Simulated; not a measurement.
# Cs2LiYCl6 (Fm-3m): the equilibrium volume

Aim: the volume at which the pressure of Cs2LiYCl6 (Fm-3m) vanishes.

Computed with an electronic-structure code (DFT PBEsol, scalar-relativistic, plane waves, PAW, unless a step's input says otherwise).

4 further runs of the same task are left out: 1 that didn't finish, 3 set aside as unsound or not needed. Runs told in other sessions of the task aren't counted.

## 1. Starting point

Symmetry: Fm-3m, No. 225, cubic system. The conventional cell has a = 10.628 Å, b = 10.628 Å, c = 10.628 Å, α = 90.00°, β = 90.00°, γ = 90.00°. Around Cs (site symmetry -43m) lie 12 Cl at 3.76 Å. Li (site symmetry m-3m) is surrounded by 6 Cl at 2.66 Å. Y (site symmetry m-3m) has 6 Cl at 2.65 Å in its first shell of neighbours. Cl (site symmetry 4mm) has 1 Y at 2.65 Å and 1 Li at 2.66 Å and 4 Cs at 3.76 Å in its first shell of neighbours.

Coordinates:

```cif
data_structure
_symmetry_space_group_name_H-M 'Fm-3m'
_symmetry_Int_Tables_number 225
_cell_length_a 10.6277
_cell_length_b 10.6277
_cell_length_c 10.6277
_cell_angle_alpha 90.000
_cell_angle_beta 90.000
_cell_angle_gamma 90.000
_cell_volume 1200.36
loop_
_atom_site_label
_atom_site_type_symbol
_atom_site_symmetry_multiplicity
_atom_site_Wyckoff_symbol
_atom_site_fract_x
_atom_site_fract_y
_atom_site_fract_z
_atom_site_occupancy
Cs1 Cs 8 c 0.25000 0.25000 0.75000 1
Li1 Li 4 b 0.50000 0.00000 0.00000 1
Y1 Y 4 a 0.00000 0.00000 0.00000 1
Cl1 Cl 24 e 0.24968 0.00000 0.00000 1
```

## 2. The first run (PBEsol, 4×4×4 mesh)

File input.yaml:

```yaml
crystal:
  lattice:
    - [0.0, 5.31383, 5.31383]
    - [5.31383, 0.0, 5.31383]
    - [5.31383, 5.31383, 0.0]
  atoms:
    - { symbol: Cs, position: [0.75, 0.75, 0.75] }
    - { symbol: Cs, position: [0.25, 0.25, 0.25] }
    - { symbol: Li, position: [0.5, 0.5, 0.5] }
    - { symbol: "Y", position: [0.0, 0.0, 0.0] }
    - { symbol: Cl, position: [0.750319, 0.249681, 0.249681] }
    - { symbol: Cl, position: [0.249681, 0.249681, 0.750319] }
    - { symbol: Cl, position: [0.249681, 0.750319, 0.750319] }
    - { symbol: Cl, position: [0.249681, 0.750319, 0.249681] }
    - { symbol: Cl, position: [0.750319, 0.249681, 0.750319] }
    - { symbol: Cl, position: [0.750319, 0.750319, 0.249681] }
basis:
  ecutwfc: 420
kpoints:
  mp_grid: { grid: [4, 4, 4] }
hamiltonian:
  xc: pbesol
scf:
  occupations: { method: gaussian, width: 0.1 }
output:
  forces: true
  stress: true
  eigenvalues: true
```

Launch:

```console
dft run input.yaml --threads 8 --pin off --max-ram 16384MiB --backend cpu --events-out ev --progress --plain --runs-dir out
```

What it wrote:

```text
Warning: RAYON_NUM_THREADS=8 ignored (pool sized by the plan → 8); use --threads N
Engine: dft, aarch64-unknown-linux-gnu
Pseudopotentials: kind: paw
Pseudopotential: Cs, paw, valence charge 9, recommended cutoff 420 eV (normal), Cs.paw
Pseudopotential: Li, paw, valence charge 3, recommended cutoff 420 eV (normal), Li.paw
Pseudopotential: Y, paw, valence charge 11, recommended cutoff 420 eV (normal), Y.paw
Pseudopotential: Cl, paw, valence charge 7, recommended cutoff 420 eV (normal), Cl.paw
Functional definition: PBEsol
  exchange = pbesol_x
  correlation = pbesol_c
Crystal: 10 atoms, lattice volume = 300.091 Å³
Basis set: ecut = 420 eV, 5961 PW (Γ), exchange–correlation on 108×108×108 points (8 copies of the dense FFT grid, shifted against one another)
Bands: 47, of which v1, the nominal top of the filled ones, is band 37 counted from 1 (36 counted from 0)
Symmetry: 48 space group operations
Space group: Fm-3m (ITA 225), of the structure as read, at distance tolerance 6.7e-5 Å
k-points: 8 of 64
Non-local potential: Cs, projectors of the file, l = 0: 3, l = 1: 2, l = 2: 2, l = 3: 2
Non-local potential: Li, projectors of the file, l = 0: 3, l = 1: 2, l = 2: 1
Non-local potential: Y, projectors of the file, l = 0: 3, l = 1: 2, l = 2: 2, l = 3: 1
Non-local potential: Cl, projectors of the file, l = 0: 2, l = 1: 2, l = 2: 2
PAW form: soft (Blöchl's): semilocal exchange-correlation on the pseudo side does not see the compensation charge
PAW frozen core: Cs, regenerated for the run's functional, and the local potential with it (the file was generated under x = pbe(κ = 0.804, μ = 0.2195149727645171), c = pbe(β = 0.06672455060314922))
PAW frozen core: Y, regenerated for the run's functional, and the local potential with it (the file was generated under x = pbe(κ = 0.804, μ = 0.2195149727645171), c = pbe(β = 0.06672455060314922))
PAW frozen core: Cl, regenerated for the run's functional, and the local potential with it (the file was generated under x = pbe(κ = 0.804, μ = 0.2195149727645171), c = pbe(β = 0.06672455060314922))
PAW one-centre angular grid: Cs, 194 points (default); XC on 64 Gauss nodes
PAW one-centre angular grid: Li, 110 points (default); XC on 64 Gauss nodes
PAW one-centre angular grid: Y, 590 points (default); XC on 64 Gauss nodes
PAW one-centre angular grid: Cl, 110 points (default); XC on 64 Gauss nodes
Initial density: superposition of atomic densities (neutral atoms: chi_scale 0, normalization atom), corrected by the library's trained network
Initial wavefunctions: pseudopotential atomic-orbital guess
Functional: x = pbesol(κ = 0.804, μ = 0.12345679012345678), c = pbesol(β = 0.046)
SCF iter   1: F=—  HF=-21555.955032 eV  |F-HF|=—  |Δ(HF+E_count)|=         —  Δρ=3.48e-3  dr2=6.08e-2  ethr=1.77e-3  ⟨swp⟩=11.8  Hψ=1980  notcnv=0
preconditioner: auto → Resta (q_TF=auto, 2.161 Å⁻¹)  ε∞=3.4  [insulator: Δε(μ)=4.710 eV  Ē_g=10.777 eV  σ=0.100 eV  W_gap=1.00  n_scr=58 (ndim 8)  ℏωp=16.6 eV  f_vac=0.023  D(μ)=0.00/eV (n_scr^D=0)  ε∞_Penn≈3.4]
SCF iter   2: F=—  HF=-21555.938697 eV  |F-HF|=—  |Δ(HF+E_count)|=   1.63e-2  Δρ=1.19e-3  dr2=5.38e-3  ethr=8.21e-5  ⟨swp⟩=2.0  Hψ=565  notcnv=0
SCF iter   3: F=—  HF=-21555.937958 eV  |F-HF|=—  |Δ(HF+E_count)|=   7.39e-4  Δρ=4.34e-4  dr2=5.32e-4  ethr=7.27e-6  ⟨swp⟩=2.0  Hψ=554  notcnv=0
automatic band count: iteration 3 solves 46 bands in place of 47: the levels show a gap, and the empty bands left out lie too high to hold charge; the band table lists the bands solved (type scf.n_extra_bands for more)
SCF iter   4: F=—  HF=-21555.938152 eV  |F-HF|=—  |Δ(HF+E_count)|=   1.94e-4  Δρ=6.52e-5  dr2=1.78e-5  ethr=7.20e-7  ⟨swp⟩=2.4  Hψ=588  notcnv=0
SCF iter   5: F=—  HF=-21555.938094 eV  |F-HF|=—  |Δ(HF+E_count)|=   5.79e-5  Δρ=1.74e-5  dr2=1.09e-6  ethr=2.40e-8  ⟨swp⟩=2.0  Hψ=544  notcnv=0
SCF iter   6: F=-21555.938097 eV  HF=-21555.938096 eV  |F-HF|=1.12e-7  |Δ(HF+E_count)|=   2.06e-6  Δρ=3.58e-6  dr2=7.55e-8  ethr=1.35e-10  ⟨swp⟩=11.2  Hψ=1752  notcnv=0
SCF 1 converged in 6 iterations: F = -21555.938097 eV  dr2 = 7.55e-8
SCF converged after 6 iterations
Free energy (F): -21555.938097 eV
Harris-Foulkes:  -21555.938096 eV  (|F-HF|=1.12e-7)
Internal energy: -21555.938097 eV  (E = F + TS)
E sigma→0 (E₀):  -21555.938097 eV
Fermi energy:    4.457779 eV
--- Per-component energies (eV) ---
  E_band       = -474.380370
  E_kinetic    = 1573.811980
  E_local      = -2973.515888  (includes V_loc(G=0)·N_el)
  E_nonlocal   = 253.279392
  E_hartree    = 979.560094
  E_xc         = -1164.545941
  E_vxc        = -1193.653634  (∫ρ·V_xc dr)
  E_paw        = -16610.706463  (= ΣΔE_a)
  E_vpaw       = -93.426948  (= ΣTr[D̂ρ^β])
  E_aug_tail   = 0.000574  (compensation charges beyond the density's cutoff)
  E_ewald      = -3614.729531
  E_core_change = 0.907686  (= ΣΔE_core)
  E_smearing   = -0.000000  (= −TS)
  E_closure    = -0.000000  (closes the sum)
  Σ components = -21555.938097   (vs F -21555.938097, Δ=0.00e0)
--- Forces (eV/Å), atoms counted from 1 ---
  atom   1  Cs     0.00000000    -0.00000000    -0.00000000
  atom   2  Cs     0.00000000    -0.00000000     0.00000000
  atom   3  Li     0.00000000    -0.00000000    -0.00000000
  atom   4  Y     -0.00000000     0.00000000     0.00000000
  atom   5  Cl    -0.17046698    -0.00000000    -0.00000000
  atom   6  Cl     0.00000000     0.00000000    -0.17046698
  atom   7  Cl     0.17046698     0.00000000     0.00000000
  atom   8  Cl     0.00000000    -0.17046698     0.00000000
  atom   9  Cl    -0.00000000     0.17046698     0.00000000
  atom  10  Cl     0.00000000     0.00000000     0.17046698
  max |Σ_I F_I| component: 8.33e-17 eV/Å
--- Stress (GPa, compression-positive) ---
       -1.737077      -0.000000      -0.000000
       -0.000000      -1.737077      -0.000000
        0.000000       0.000000      -1.737077
  P = ⅓ Tr σ = -1.7371 GPa (-17.371 kbar)
--- Band table (eV; the first three rows and the last of 8) ---
  k-point 0: bands = ["-41.3642", "-38.5739", "-18.6457", "-18.6457", "-18.6457", "-16.8056", "-16.7908", "-10.8852", "-10.4932", "-10.4932", "-10.4657", "-10.4657", "-10.4657", "-3.7784", "-3.7784", "-3.7784", "-3.6480", "-3.6480", "-3.6480", "-0.8089", "0.3552", "0.3552", "0.3552", "0.5943", "0.5943", "0.6195", "0.6195", "0.6195", "1.4738", "1.4738", "1.4738", "1.8210", "1.8210", "1.8210", "2.0437", "2.0437", "2.0437", "6.8718", "6.8718", "6.8718", "7.4482", "8.3754", "8.3754", "8.7469", "8.7469", "8.7469"]
  k-point 1: bands = ["-41.3642", "-38.5739", "-18.6459", "-18.6457", "-18.6457", "-16.8029", "-16.7925", "-10.8421", "-10.5425", "-10.5425", "-10.5278", "-10.4172", "-10.4172", "-3.7414", "-3.7414", "-3.6926", "-3.6479", "-3.6479", "-3.6040", "-0.6311", "0.1824", "0.2056", "0.2056", "0.5458", "0.6764", "0.6764", "0.8079", "0.8079", "1.3150", "1.3150", "1.4112", "1.5486", "1.7876", "1.7876", "1.8934", "1.8934", "1.9536", "6.9644", "7.0086", "7.0086", "8.0177", "8.7807", "8.7807", "8.8795", "8.8795", "8.9996"]
  k-point 2: bands = ["-41.3642", "-38.5739", "-18.6461", "-18.6457", "-18.6457", "-16.7974", "-16.7970", "-10.7696", "-10.6193", "-10.5678", "-10.5678", "-10.3927", "-10.3927", "-3.6792", "-3.6792", "-3.6724", "-3.6724", "-3.5812", "-3.5794", "-0.3862", "-0.0128", "0.1226", "0.1226", "0.5949", "0.7926", "0.7926", "0.8594", "0.9320", "0.9320", "1.1476", "1.1476", "1.7093", "1.7102", "1.7102", "1.7704", "1.7704", "1.7777", "7.0390", "7.1250", "7.1250", "8.8675", "8.8675", "8.8874", "8.9845", "9.4397", "9.4397"]
  k-point 7: bands = ["-41.3642", "-38.5739", "-18.6459", "-18.6459", "-18.6457", "-16.7968", "-16.7968", "-10.7357", "-10.6920", "-10.5327", "-10.4732", "-10.4732", "-10.4178", "-3.6406", "-3.6406", "-3.6366", "-3.6327", "-3.5882", "-3.5840", "-0.2764", "-0.1703", "0.3779", "0.4036", "0.4036", "0.5841", "0.5841", "0.8429", "0.9372", "1.2318", "1.2318", "1.3319", "1.4005", "1.4005", "1.4080", "1.5263", "1.8055", "1.8055", "7.1686", "7.1686", "7.3840", "8.4262", "8.9388", "9.7014", "9.7014", "9.8008", "9.9545"]
```

It took 1.3 s on 8 threads of Arm Neoverse V2, shared host; peak memory 0.95 GiB.

This gives: volume 30.009 Å³/atom, pressure -1.74 GPa, mesh gap 4.83 eV.

(Part 1 of 2 ends here.)
